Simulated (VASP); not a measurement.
# NaCl: on-the-fly training of a machine-learned force field

NaCl, Fm-3m (no. 225), 64 atoms in the cell. PBE, machine-learned force field (on-the-fly training); PAW potentials Cl, Na (PBE set).

Atoms in the training cell: 64; Temperature the field is meant for (K): 500; Ensemble of the training: NpT, Langevin, temperature ramp.

## Input

INCAR:
```
SYSTEM = NaCl
PREC = Normal ; ENCUT = 340
EDIFF = 1E-6 ; ISMEAR = 0
SIGMA = 0.05 ; ALGO = Normal
LREAL = Auto ; LASPH = .True.
NELM = 80 ; NELMIN = 4
LWAVE = .False. ; LCHARG = .False.
GGA = PE ; NCORE = 4
IBRION = 0 ; NSW = 4500
POTIM = 2 ; TEBEG = 150
TEEND = 650 ; ISYM = 0
MDALGO = 3 ; LANGEVIN_GAMMA = 10 10
ISIF = 3 ; RANDOM_SEED = 296268 0 0
LANGEVIN_GAMMA_L = 5 ; PMASS = 100
ML_LMLFF = .True. ; ML_MODE = train
NWRITE = 0 ; ML_MCONF = 600
ML_MB = 1200
```

KPOINTS:
```
k-points
0
Gamma
  1 1 1
```

POSCAR:
```
NaCl
1.0
   11.176252870800      0.000000000000      0.000000000000
    0.000000000000     11.176252870800      0.000000000000
    0.000000000000      0.000000000000     11.176252870800
Cl Na
32 32
Direct
    0.745694810589      0.242890144787      0.248666664266
    0.002257171037      0.506098894928      0.250588961617
   -0.002966901305      0.245786886547      0.504019660862
    0.258776374668      0.251464366165      0.243378843455
    0.494855528683      0.508589743490      0.251089179582
    0.740700989701      0.749550674844      0.243755191546
   -0.003378349263     -0.002619871771      0.246170558881
    0.502970826502      0.249661321343      0.496835623183
    0.752199151171      0.504455099486      0.491179386918
   -0.001378262264      0.744734832681      0.499070411737
    0.743077722408      0.250111076911      0.749796609428
   -0.001633845017      0.494374179697      0.747873042056
   -0.005858827181      0.242724527110      0.001206767966
    0.244044426424      0.756282764616      0.253847019198
    0.489274669880      0.001460930810      0.244085406046
    0.250177468534      0.500234239470      0.489325063716
    0.498746865198      0.748626784660      0.505164524513
    0.743657372529      0.003962196846      0.494100136553
    0.248221456351      0.245487898253      0.757777551058
    0.503050466590      0.513054818270      0.753446144534
    0.754536365149      0.754513227569      0.746743390421
   -0.000375949511      0.007249597249      0.747871107053
    0.501013575123      0.249886061309      0.003270594357
    0.748040978066      0.499182041295      0.001301230912
    0.000553082360      0.745356371641      0.004809034228
    0.243029070352     -0.006448219610      0.493114909928
    0.255191215464      0.748064064729      0.744786966313
    0.493901240027      0.002260853306      0.744337060866
    0.243170815524      0.503296237493     -0.006424556107
    0.498268982523      0.749963700497     -0.002390794332
    0.749709595181      0.007187239844     -0.002774959507
    0.243239377240     -0.009860616397     -0.001099292147
    0.498108899211      0.001423147329     -0.002492308989
    0.747430417143      0.246127597919     -0.002790343660
    0.750860181180     -0.002041933365      0.250539224661
    0.010206572213      0.002572158073     -0.008461278733
    0.259306498013      0.251867228886     -0.005054001358
    0.504869515578      0.500094784600     -0.003302816464
    0.746598991096      0.744666735971      0.000258327999
    0.255737969816     -0.001745050524      0.252259205102
    0.510069453915      0.243479439055      0.251382515197
    0.748354885504      0.494313356478      0.244492713016
    0.499917941317      0.002329206844      0.497146146422
    0.750291997032      0.253877195673      0.501592096655
    0.754663478179      0.002477014149      0.752619870978
    0.009806331797      0.503345514177      0.000695069093
    0.253811351506      0.745065660990     -0.001812976798
    0.004258426487      0.253386394567      0.258312419424
    0.250056224724      0.492149455776      0.260453845059
    0.505867223066      0.744316140951      0.257386144637
    0.000173955256     -0.009738123095      0.497743319199
    0.247267936723      0.258540509124      0.495747758907
    0.498638448808      0.498514202515      0.497965475008
    0.745092769974      0.751176173687      0.505780853344
    0.253349840014     -0.004979302778      0.743827184636
    0.500638712572      0.246206706281      0.746616939562
    0.740982516601      0.510471264163      0.754920893415
   -0.005228446474      0.754875750096      0.257207176437
   -0.012828378405      0.497052975848      0.497917155834
    0.253480170740      0.749347909767      0.498762923467
   -0.000313368298      0.259949626566      0.761595910515
    0.247182455821      0.495027435381      0.764455040586
    0.494740215824      0.746921676570      0.750196388771
    0.002594319848      0.755524403723      0.752098971236
```

Commands:
```
cat potpaw_PBE.64/Cl/POTCAR potpaw_PBE.64/Na/POTCAR > POTCAR
# POSCAR: the crystal's sites, moved at random by about 0.06 A along each axis
mpirun -np 4 vasp_gam > vasp.out
cp ML_ABN ../ML_AB.train
cp ML_FFN ../ML_FF.train
```

## Result

- MD steps with a DFT calculation: 245
- MD steps: 4500
- Force error on the training data while learning (meV/Å): 4.1
- Energy error on the training data while learning (meV/atom): 0.082
- Last threshold of the force error (eV/Å): 0.0032

Errors on the training data as learning went on:

| MD step | Energy (meV/atom) | Forces (meV/Å) | Stress (kbar) |
|---|---|---|---|
| 1 | 0.494 | 4.4 | 43.18 |
| 5 | 0.004 | 7.5 | 0.01 |
| 33 | 0.015 | 4.3 | 0.05 |
| 843 | 0.047 | 3.5 | 0.05 |
| 1263 | 0.045 | 3.6 | 0.05 |
| 1712 | 0.043 | 3.7 | 0.05 |
| 2055 | 0.043 | 3.7 | 0.05 |
| 2284 | 0.042 | 3.7 | 0.05 |
| 2605 | 0.048 | 3.8 | 0.05 |
| 3083 | 0.056 | 3.8 | 0.05 |
| 3444 | 0.063 | 3.9 | 0.05 |
| 3784 | 0.070 | 4.0 | 0.05 |
| 4179 | 0.074 | 4.1 | 0.05 |
| 4500 | 0.082 | 4.1 | 0.06 |

DFT calculations in each fifth of the run: 32, 46, 66, 48, 53.

ML_LOGFILE:
```
ML_LOGFILE 0.2.5

* MEMORY INFORMATION ********************

Estimated memory consumption for ML force field generation (MB):

Persistent allocations for force field  :    770.1
|
|-- CMAT for basis  :     60.2
|-- SINV for basis  :     15.0
|-- FMAT for basis  :    657.3
|-- DESC for basis  :      6.3
|-- DESC product matrix  :      7.6

Persistent allocations for ab initio data     :      3.3
|
|-- Ab initio data  :      3.1
|-- Ab initio data (new)  :      0.1

Temporary allocations for sparsification  :    332.5
|
|-- SVD matrices  :    332.4

Other temporary allocations  :     49.2
|
|-- Descriptors  :      7.6
|-- Regression  :     35.6
|-- Prediction  :      6.1

Total memory consumption  :   1169.9

********************

* MACHINE LEARNING SETTINGS ********************

General settings
------------------------------------------------------------
Machine learning operation mode in strings (supertag)  :         train (I) ML_MODE
Machine learning operation mode  :             0     ML_ISTART
Machine learning force field type  :        kernel     ML_TYPE
Controls the verbosity of the output at each MD step when machine learning is used  :             1     ML_OUTPUT_MODE
[... 436 lines left out ...]

Program part                                         system clock (sec)       cpu time (sec)
---------------------------------------------------|--------------------|-------------------
Setup (file I/O, parameters,...)                   |              0.576 |              0.470
Descriptor and design matrix                       |            183.100 |            179.159
Sparsification of configurations                   |             38.218 |             37.736
Regression                                         |             52.406 |             51.322
Prediction                                         |            435.387 |            424.515
---------------------------------------------------|--------------------|-------------------
TOTAL                                              |            709.686 |            693.202

********************
```

Limits: These errors are on the data that the field was fitted to, not on fresh structures.

VASP 6.6.1 took 6603 s on 4 cores (Intel Xeon Platinum 8488C (Sapphire Rapids)), a shared host.
